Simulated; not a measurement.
# MoSe2: relaxing cell and atoms and phonons

Aim: for MoSe2, 2 runs in a chain (relaxing cell and atoms and phonons).

The COD entry's cell or inner coordinates are ideal or old and differ from later refinements, so a difference from it is no clean test against experiment.

Program: an electronic-structure code. Level of theory: DFT PBE+D3(BJ), scalar-relativistic, plane waves, PAW. These are calculated values, not measurements.

**Measured values to compare with.**

For the layered 2H phase, a pair-distribution-function refinement of powder at room temperature gives $a = 3.2875$ Å and $c = 12.9255$ Å [6]. Rietveld refinement of commercial platelets gives $a = 3.285 \pm 0.003$ Å, $c = 12.921 \pm 0.003$ Å and a cell volume of $120.8 \pm 0.2$ Å$^3$ [4], in agreement to within about 0.1 %. An earlier experimental $c$ of 12.93 Å is quoted in [5]. Layer spacings read from electron micrographs are coarser: about 0.64 nm in powder [10], 0.65 nm in a nine-layer film on graphite [11] and 6.7 Å in a few-layer film [8], against roughly 6.5 Å from half of $c$. The indirect gap of a bulk crystal at room temperature is $1.137 \pm 0.001$ eV from photoluminescence and $1.16 \pm 0.02$ eV from a Tauc analysis of absorbance, a difference that the source ascribes to a Stokes shift [1]; it is, however, no larger than about one Tauc uncertainty. The direct A transition at K lies at 1.56 eV at 295 K in photoreflectance [3]. Exciton binding and electron–phonon coupling both place this transition below the static single-particle gap at K. Under hydrostatic pressure the A and B transitions rise by $2.3 \pm 0.1$ and $4.0 \pm 0.1$ meV/kbar [5]. Soft-X-ray photoemission at 14 K, with a resolution of roughly 0.1 eV, shows the top valence bands split by 190 meV at H, which the source takes as the spin–orbit splitting, and by 230 meV at K, where interlayer interaction also contributes [7].

Raman shifts of platelets, fitted linearly up to 7 GPa, increase by $1.68 \pm 0.08$ ($E_{1g}$), $1.3 \pm 0.2$ ($E_{2g}^1$) and $2.9 \pm 0.1$ cm$^{-1}$/GPa ($A_{1g}$) [4]. Metallization pressures spread widely. Infrared transmittance of a crystal in KBr gives an extrapolated indirect gap of 0.4 eV at 20.2 GPa and closure near 40 GPa, without a structural transition [2]; resistivity from the same study, in cubic BN, is quoted as showing metallization complete near 40 GPa [10]. Powder becomes metallic at about 26.1 GPa without a pressure medium and 29.4 GPa in helium [10], while an earlier Raman study in NaCl is quoted at about 18 GPa [10]. The criteria differ (gap extrapolation, transport, changes in Raman spectra), as do the stress conditions, and both may contribute to the spread. In core-level photoemission, a powder electrode has Mo $3d_{5/2}$ at 229.1 eV, Mo $3d_{3/2}$ at 232.2 eV and Se $3d_{5/2}$ at 54.6 eV [9]. The resulting Mo–Se $3d_{5/2}$ separation of 174.5 eV, which is free of the energy reference, matches the 174.4 eV of a slightly Se-poor film on sapphire [8]. Muon spin rotation on samples with dilute intrinsic defects finds a local field saturating near 310 mT at low temperature, interpreted as long-range static magnetic order [6]; this is unusual for a compound generally known as non-magnetic, and is no test of a calculation on the defect-free crystal.

Sources

[1] "Raman Scattering with infrared excitation resonant with MoSe$_2$ indirect band gap" (2022, arXiv:2208.02505)
[2] "Pressure induced metallization with absence of structural transition in layered molybdenum diselenide" (2015, doi:10.1038/ncomms8312)
[3] "Photoacoustic and modulated reflectance studies of indirect and direct band gap in van der Waals crystals" (2017, doi:10.1038/s41598-017-15763-1)
[4] "Mn-Intercalated MoSe$_2$ under pressure: electronic structure and vibrational characterization of a dilute magnetic semiconductor" (2019, arXiv:1906.09923)
[5] "Pressure coefficients for direct optical transitions in MoS2, MoSe2, WS2, and WSe2 crystals and semiconductor to metal transitions" (2016, doi:10.1038/srep26663)
[6] "Magnetism in Semiconducting Molybdenum Dichalcogenides" (2017, arXiv:1711.05392)
[7] "k-dependent proximity-induced modulation of spin-orbit interaction in MoSe2 interfaced with amorphous Pb" (2023, arXiv:2310.11317)
[8] "Structural and Electrical Properties of MoTe$_2$ and MoSe$_2$ Grown by Molecular Beam Epitaxy" (2016, arXiv:1603.02656)
[9] "Molybdenum dichalcogenide cathodes for aluminium-ion batteries" (2019, arXiv:1912.10607)
[10] "Pressure-induced metallization in MoSe2 under different pressure conditions" (2019, doi:10.1039/c8ra09441a)
[11] "Molecular beam epitaxial growth of MoSe2 on graphite, CaF2 and graphene" (2014, arXiv:1412.5728)

Compared below:

From “Molecular beam epitaxial growth of MoSe2 on graphite, CaF2 and graphene”, 2014, arxiv:1412.5728, for a bulk crystal of MoSe2 at 300 K: Raman line 286.1 cm⁻¹.

A printed reference work, data compilation reports, for a bulk crystal of MoSe2: lattice constant a 3.288 Å.

From “Pressure coefficients for direct optical transitions in MoS2, MoSe2, WS2, and WSe2 crystals and semiconductor to metal transitions”, 2016, pmc:4877596, for a bulk crystal of MoSe2: lattice constant c 12.93 Å.

How close the calculation comes is told below.

### Step 1. Starting point

Symmetry: P6_3/mmc, No. 194, hexagonal system. The conventional cell has a = 3.288 Å, b = 3.288 Å, c = 12.900 Å, α = 90.00°, β = 90.00°, γ = 120.00°. Mo (site symmetry -6m2) is surrounded by 6 Se at 2.49 Å. Se (site symmetry 3m) is surrounded by 3 Mo at 2.49 Å.

Coordinates:

```
Mo Se
1.0
     3.28800    0.00000    0.00000
    -1.64400    2.84749    0.00000
     0.00000    0.00000   12.90000
Mo Se
2 4
Direct
  0.33333 0.66667 0.25000
  0.66667 0.33333 0.75000
  0.33333 0.66667 0.62500
  0.66667 0.33333 0.12500
  0.33333 0.66667 0.87500
  0.66667 0.33333 0.37500
```

The structure rests on an entry of the Crystallography Open Database; cell or positions may have been set otherwise for this series.

### Step 2. Relaxing cell and atoms: MoSe2, no spin

Input file input.yaml:

```yaml
crystal:
  lattice:
    - [3.288, 0.0, 0.0]
    - [-1.644, 2.8474915276, 0.0]
    - [0.0, 0.0, 12.9]
  atoms:
    - { symbol: Mo, position: [0.3333333333, 0.6666666667, 0.25] }
    - { symbol: Mo, position: [0.6666666667, 0.3333333333, 0.75] }
    - { symbol: Se, position: [0.3333333333, 0.6666666667, 0.625] }
    - { symbol: Se, position: [0.6666666667, 0.3333333333, 0.125] }
    - { symbol: Se, position: [0.3333333333, 0.6666666667, 0.875] }
    - { symbol: Se, position: [0.6666666667, 0.3333333333, 0.375] }
scf:
  occupations: { method: fixed }
output:
  forces: true
  stress: true
  eigenvalues: true
  write_density: true
  write_potential: true
  elf: true
  volumetric_format: npy
kpoints:
  mp_grid: { grid: [12, 12, 4] }
hamiltonian:
  xc: pbe
  dispersion: d3bj
relax:
  f_tol: 0.001
  max_steps: 90
  cell: { stress_tol: 0.01 }
```

The run is started by

```console
$ dft run input.yaml --threads 8 --pin off --max-ram 12288MiB --backend cpu --events-out ev --progress --plain --runs-dir out
```

Log:

```text
Warning: RAYON_NUM_THREADS=8 ignored (pool sized by the plan → 8); use --threads N
Engine: dft, aarch64-unknown-linux-gnu
Pseudopotentials: kind: paw
Pseudopotential: Mo, paw, valence charge 14, recommended cutoff 420 eV (normal), Mo.paw
Pseudopotential: Se, paw, valence charge 16, recommended cutoff 420 eV (normal), Se.paw
Functional definition: PBE
  parameter kappa = 0.804
  parameter beta = 0.06672455060314922
  exchange = pbe_x(kappa = kappa, mu = beta*pi^2/3)
  correlation = pbe_c(beta = beta)
Crystal: 6 atoms, lattice volume = 120.777 Å³
Basis set: ecut = 420 eV, 2395 PW (Γ), exchange–correlation on 48×48×180 points (8 copies of the dense FFT grid, shifted against one another)
Bands: 56, of which v1, the nominal top of the filled ones, is band 46 counted from 1 (45 counted from 0)
Symmetry: 24 space group operations
Space group: P63/mmc (ITA 194), of the structure as read, at distance tolerance 4.9e-5 Å
k-points: 57 of 576
Non-local potential: Mo, projectors of the file, l = 0: 3, l = 1: 2, l = 2: 2, l = 3: 1
Non-local potential: Se, projectors of the file, l = 0: 2, l = 1: 2, l = 2: 3, l = 3: 1
PAW form: soft (Blöchl's): semilocal exchange-correlation on the pseudo side does not see the compensation charge
PAW one-centre angular grid: Mo, 590 points (default); XC on 64 Gauss nodes
PAW one-centre angular grid: Se, 590 points (default); XC on 64 Gauss nodes
Initial density: superposition of atomic densities (neutral atoms: chi_scale 0, normalization atom), corrected by the library's trained network
Initial wavefunctions: pseudopotential atomic-orbital guess
Functional: x = pbe(κ = 0.804, μ = 0.2195149727645171), c = pbe(β = 0.06672455060314922)
SCF iter   1: F=—  HF=-31795.025315 eV  |F-HF|=—  |Δ(HF+E_count)|=         —  Δρ=4.89e-3  dr2=7.79e-3  ethr=1.77e-3  ⟨swp⟩=4.9  Hψ=9774  notcnv=0  defer=411
preconditioner: auto → Resta (q_TF=auto, 2.607 Å⁻¹)  ε∞=6.3  [insulator: Δε(μ)=0.895 eV  Ē_g=8.805 eV  n_scr=40 (ndim 8)  ℏωp=20.3 eV  f_vac=0.059  ε∞_Penn≈6.3]
SCF iter   2: F=—  HF=-31795.034304 eV  |F-HF|=—  |Δ(HF+E_count)|=   8.99e-3  Δρ=2.81e-3  dr2=2.43e-3  ethr=8.46e-6  ⟨swp⟩=2.0  Hψ=4952  notcnv=0  defer=454
SCF iter   3: F=—  HF=-31795.038360 eV  |F-HF|=—  |Δ(HF+E_count)|=   4.06e-3  Δρ=9.61e-4  dr2=1.74e-3  ethr=2.64e-6  ⟨swp⟩=2.1  Hψ=4378  notcnv=0  defer=454
SCF iter   4: F=—  HF=-31795.038346 eV  |F-HF|=—  |Δ(HF+E_count)|=   1.35e-5  Δρ=1.12e-4  dr2=9.07e-6  ethr=1.89e-6  ⟨swp⟩=2.3  Hψ=4037  notcnv=0  defer=454
SCF iter   5: F=—  HF=-31795.038339 eV  |F-HF|=—  |Δ(HF+E_count)|=   7.41e-6  Δρ=3.36e-5  dr2=1.59e-6  ethr=9.86e-9  ⟨swp⟩=2.1  Hψ=5493  notcnv=0  defer=116
SCF iter   6: F=—  HF=-31795.038340 eV  |F-HF|=—  |Δ(HF+E_count)|=   1.17e-6  Δρ=9.17e-6  dr2=2.61e-7  ethr=1.73e-9  ⟨swp⟩=2.0  Hψ=4084  notcnv=0  defer=116
SCF iter   7: F=-31795.038340 eV  HF=-31795.038340 eV  |F-HF|=1.86e-8  |Δ(HF+E_count)|=   9.55e-8  Δρ=2.86e-6  dr2=2.00e-8  ethr=1.09e-10  ⟨swp⟩=15.0  Hψ=24617  notcnv=0
SCF 1 converged in 7 iterations: F = -31795.038340 eV  dr2 = 2.00e-8
relax step   1: F+E_penalty+E_count = -31795.03834030 eV  Δ(F+E_penalty+E_count) = +0.000e0 eV  max|allowed force component| = 1.101e0 eV/Å  Δτ_max = 0.0000 Å  P = +4.247 GPa  Ω = 120.777 Å³  (7 SCF iters, dr2 threshold 1.00e-7 eV, accepted)
[... from here on, the SCF cycles and remarks between the steps are left out ...]
relax step   2: F+E_penalty+E_count = -31794.89860836 eV  Δ(F+E_penalty+E_count) = +1.397e-1 eV  max|allowed force component| = 1.181e0 eV/Å  Δτ_max = 0.1930 Å  P = -1.133 GPa  Ω = 112.111 Å³  energy of the carried Pulay correction = +1.255e-3 eV  (8 SCF iters, dr2 threshold 6.00e-7 eV, rejected (line search))
relax step   3: F+E_penalty+E_count = -31795.17289982 eV  Δ(F+E_penalty+E_count) = -1.346e-1 eV  max|allowed force component| = 9.500e-2 eV/Å  Δτ_max = 0.0847 Å  P = -0.685 GPa  Ω = 118.939 Å³  energy of the carried Pulay correction = +2.587e-4 eV  (13 SCF iters, accepted)
relax step   4: F+E_penalty+E_count = -31795.17439650 eV  Δ(F+E_penalty+E_count) = -1.497e-3 eV  max|allowed force component| = 6.079e-3 eV/Å  Δτ_max = 0.0009 Å  P = -0.030 GPa  Ω = 118.320 Å³  energy of the carried Pulay correction = +3.467e-4 eV  (5 SCF iters, dr2 threshold 6.00e-7 eV, accepted)
relax step   5: F+E_penalty+E_count = -31795.17441405 eV  Δ(F+E_penalty+E_count) = -1.755e-5 eV  max|allowed force component| = 1.873e-3 eV/Å  Δτ_max = 0.0023 Å  P = +0.007 GPa  Ω = 118.422 Å³  energy of the carried Pulay correction = +3.322e-4 eV  (6 SCF iters, dr2 threshold 7.00e-9 eV, accepted)
relax step   6: F+E_penalty+E_count = -31795.17442090 eV  Δ(F+E_penalty+E_count) = -6.854e-6 eV  max|allowed force component| = 3.386e-5 eV/Å  Δτ_max = 0.0005 Å  P = -0.000 GPa  Ω = 118.396 Å³  energy of the carried Pulay correction = +3.359e-4 eV  (6 SCF iters, dr2 threshold 4.14e-10 eV, accepted)
relax step   7: F+E_penalty+E_count = -31795.17408170 eV  Δ(F+E_penalty+E_count) = +3.392e-4 eV  max|allowed force component| = 7.249e-5 eV/Å  Δτ_max = 0.0000 Å  P = +0.000 GPa  Ω = 118.396 Å³  stress off target by 9.25e-4 GPa  SCF on the basis re-selected at this cell (its energy is not comparable with the rows above)  (6 SCF iters)
basis re-selected at this cell: Δ(F+E_penalty+E_count) = +3.392e-4 eV, ΔP = +0.001 GPa vs the last step (what re-selecting the basis moved, of the pressure what is left beyond the Pulay correction that the steps carried, after the strain that the cell walked since its last selection, with what the two solves' SCF thresholds leave and, on support functions, any second-order correction that the steps lacked; it is no measure of the basis error at this ecutwfc). This SCF's stress stands 9.25e-4 GPa from its target on what of the cell is left free (relax.cell.stress_tol is 1.00e-2 GPa) and its largest allowed force component is 7.25e-5 eV/Å (relax.f_tol is 1.00e-3 eV/Å): within both
SCF converged after 6 iterations
Free energy (F): -31795.174082 eV
Harris-Foulkes:  -31795.174082 eV  (|F-HF|=0.00e0)
Internal energy: -31795.174082 eV  (E = F + TS)
E sigma→0 (E₀):  -31795.174082 eV
Fermi energy:    12.851819 eV
--- Per-component energies (eV) ---
  E_band       = -1592.461695
  E_kinetic    = 1360.825613
  E_local      = -11454.377680  (includes V_loc(G=0)·N_el)
  E_nonlocal   = -2095.725377
  E_hartree    = 5432.238050
  E_xc         = -786.644814
  E_vxc        = -854.665287  (∫ρ·V_xc dr)
  E_paw        = -14048.313035  (= ΣΔE_a)
  E_vpaw       = 587.007202  (= ΣTr[D̂ρ^β])
  E_aug_tail   = -0.002280  (compensation charges beyond the density's cutoff)
  E_ewald      = -10200.298433
  E_disp       = -2.876126  (pairwise vdW)
  E_smearing   = -0.000000  (= −TS)
  E_closure    = 0.000000  (closes the sum)
  Σ components = -31795.174082   (vs F -31795.174082, Δ=0.00e0)
--- Forces (eV/Å), atoms counted from 1 ---
  atom   1  Mo    -0.00000000     0.00000000     0.00000000
  atom   2  Mo     0.00000000     0.00000000    -0.00000000
  atom   3  Se     0.00000000    -0.00000000    -0.00007249
  atom   4  Se     0.00000000     0.00000000    -0.00007249
  atom   5  Se     0.00000000    -0.00000000     0.00007249
  atom   6  Se     0.00000000     0.00000000     0.00007249
  max |Σ_I F_I| component: 1.16e-17 eV/Å
--- Stress (GPa, compression-positive) ---
        0.000078       0.000000      -0.000000
        0.000000       0.000078      -0.000000
       -0.000000      -0.000000       0.000925
  P = ⅓ Tr σ = 0.0004 GPa (0.004 kbar)
--- Band table (eV; the first three rows and the last of 57) ---
  k-point 0: bands = ["-48.3450", "-48.3450", "-34.9595", "-34.9595", "-34.9594", "-34.9594", "-34.9591", "-34.9591", "-34.9591", "-34.9591", "-34.9243", "-34.9243", "-34.9239", "-34.9239", "-34.9234", "-34.9234", "-34.9230", "-34.9230", "-34.9106", "-34.9103", "-34.9086", "-34.9082", "-22.5126", "-22.5125", "-22.3106", "-22.3106", "-22.3106", "-22.3106", "-2.0883", "-1.7163", "-1.1807", "-0.6331", "6.2505", "7.5634", "9.2900", "10.3315", "10.3315", "10.3523", "10.3523", "11.3109", "11.3109", "11.3727", "11.3727", "11.6621", "12.1676", "12.8518", "15.3169", "15.3169", "15.4054", "15.4054", "15.4578", "15.4578", "15.7122", "15.7122", "18.2180", "18.7229"]
[... 3 lines left out ...]
--- Relaxed structure (6 steps of the walk, 5 accepted, 1 SCFs on fresh bases) ---
  F+E_penalty+E_count = -31795.17408170 eV   max|allowed force component| = 7.249e-5 eV/Å   (the final SCF, on the basis selected at the relaxed cell)
  cell:  # Å, volume = 118.3956 Å³
    - [3.2770493361596347, 0.0, -1.6654093308400873e-33]
    - [-1.6385246680798173, 2.8380079745691744, 8.327046654200437e-34]
    - [-7.204149945598679e-33, -1.675383708278763e-34, 12.730313636753799]
  atoms:
    - { symbol: Mo, position: [0.3333333333333333, 0.6666666666666666, 0.25] }
    - { symbol: Mo, position: [0.6666666666666665, 0.3333333333333333, 0.7500000000000001] }
    - { symbol: Se, position: [0.3333333333333333, 0.6666666666666666, 0.6185019223128371] }
    - { symbol: Se, position: [0.6666666666666665, 0.3333333333333333, 0.11850192231283706] }
    - { symbol: Se, position: [0.3333333333333333, 0.6666666666666666, 0.8814980776871629] }
    - { symbol: Se, position: [0.6666666666666665, 0.3333333333333333, 0.381498077687163] }
```

It took 47 s on 8 threads of Arm Neoverse N1, shared host; peak memory 0.81 GiB.

Step by step:

| step | E - E(step 1) (eV/cell) | largest force component (eV/Å) | pressure (GPa) | volume (Å³) |
| --- | --- | --- | --- | --- |
| 1 | 0.0000 | 1.1013 | 4.25 | 120.78 |
| 2 | 0.1397 | 1.1806 | -1.13 | 112.11 |
| 3 | -0.1346 | 0.0950 | -0.69 | 118.94 |
| 4 | -0.1361 | 0.0061 | -0.03 | 118.32 |
| 5 | -0.1361 | 0.0019 | 0.01 | 118.42 |
| 6 | -0.1361 | 0.0000 | 0.00 | 118.40 |
| 7 | -0.1357 | 0.0001 | 0.00 | 118.40 |

Step 1 is the start. Step 7 repeats the geometry before it on a plane-wave basis chosen anew for that cell, so its energy need not be comparable with the rows above. Step 2 was tried and not accepted.

|  | before | after | change |
| --- | --- | --- | --- |
| a (Å) | 3.288 | 3.277 | -0.3 % |
| b (Å) | 3.288 | 3.277 | -0.3 % |
| c (Å) | 12.900 | 12.730 | -1.3 % |
| volume (Å³/atom) | 20.13 | 19.73 | -2.0 % |
| shortest distance (Å) | 2.491 | 2.526 | +1.4 % |
| space group (0.01 Å) | P6_3/mmc | P6_3/mmc | same |

The run keeps the 24 symmetry operations of the start, so it could not have lowered the symmetry.

Density in a lattice plane of the grid's cell (edges 3.28 and 12.73 Å, at 0.333 of the third edge), which holds Mo and Se.

Ten even steps from ' ' (0.05 e/Å³) to '@' (23.57 e/Å³):
```
            
            
            
        ..  
      ..::..
        ..  
            
            
            
            
            
      ..@@..
        ==  
            
            
            
        ==  
      ..@@..
            
            
```
Columns run along the first of these edges and rows up along the second, over one cell in 6 and 20 even steps from the bottom left corner. Atoms in the plane (fractional): Mo at (0.67, 0.75), Se at (0.67, 0.12), Se at (0.67, 0.38).

ELF in the same plane.

Values, 12 rows by 6 columns:
```
0.64 0.73 0.62 0.24 0.08 0.22
0.55 0.64 0.54 0.25 0.25 0.24
0.20 0.29 0.23 0.72 0.33 0.73
0.55 0.64 0.54 0.25 0.25 0.24
0.64 0.73 0.62 0.24 0.08 0.22
0.05 0.07 0.06 0.19 0.40 0.19
0.64 0.12 0.62 0.80 0.64 0.80
0.55 0.17 0.54 0.73 0.59 0.73
0.21 0.39 0.23 0.18 0.18 0.18
0.55 0.17 0.54 0.73 0.59 0.73
0.64 0.12 0.62 0.80 0.64 0.80
0.05 0.07 0.06 0.19 0.40 0.19
```
Columns run along the first of these edges and rows up along the second, over one cell in 6 and 12 even steps from the bottom left corner. Atoms in the plane (fractional): Mo at (0.67, 0.75), Se at (0.67, 0.12), Se at (0.67, 0.38).

Both are smooth fields of the valence electrons: close to the nuclei they are not physical.

The highest ELF values outside the cores: 0.89 beside Se, off the lines to its neighbours, 0.9 Å from Se; 0.79 on the Se–Mo line, 0.8 Å from Se.

(Continued in part 2 of 2.)
